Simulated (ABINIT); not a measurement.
**AlIr in ABINIT: the effect of functional**

AlIr:

```
Ir Al
1.0
     2.99455    0.00000    0.00000
     0.00000    2.99455    0.00000
     0.00000    0.00000    2.99455
Ir Al
1 1
Cartesian
  1.4973 1.4973 1.4973
  0.0000 0.0000 0.0000
```

The cell comes from a database or a generator and needn't be the stable form of this composition.

Alike in all runs:

- Program: ABINIT 10.8.3 (patched build)
- Task: equation of state
- k mesh: 9 × 9 × 9
- Occupations: fermi-dirac, width 0.05 eV
- Spin: no spin polarisation

```tsv
functional	potentials or basis	cutoff	V0 of scaled cells (Å³/atom)	B0 (GPa)
LDA	JTH PAW LDA v2.0	435 eV	?	?
PBEsol	JTH PAW PBE v2.0	435 eV	13.39	249
r2SCAN	JTH PAW PBE v2.0	517 eV	13.44	249
```

Task: What does the run with functional LDA give?

Result: V0 of scaled cells 13.07 Å³/atom; B0 261 GPa.

Caveats: pressures at fixed basis lie under the slope of the energies; the PAW data sets were made with another functional, which shifts forces and pressure a little (some runs).

Wall time of the runs with 2 atoms in the input: LDA equation of state, 44 s; PBEsol equation of state, 77 s; r2SCAN equation of state, 3.9 min. They ran on one thread of Arm Neoverse V1. Launch command: `abinit run.abi > log 2>&1`. Each time covers all that its run computed. The hosts were shared, so the times are rough.
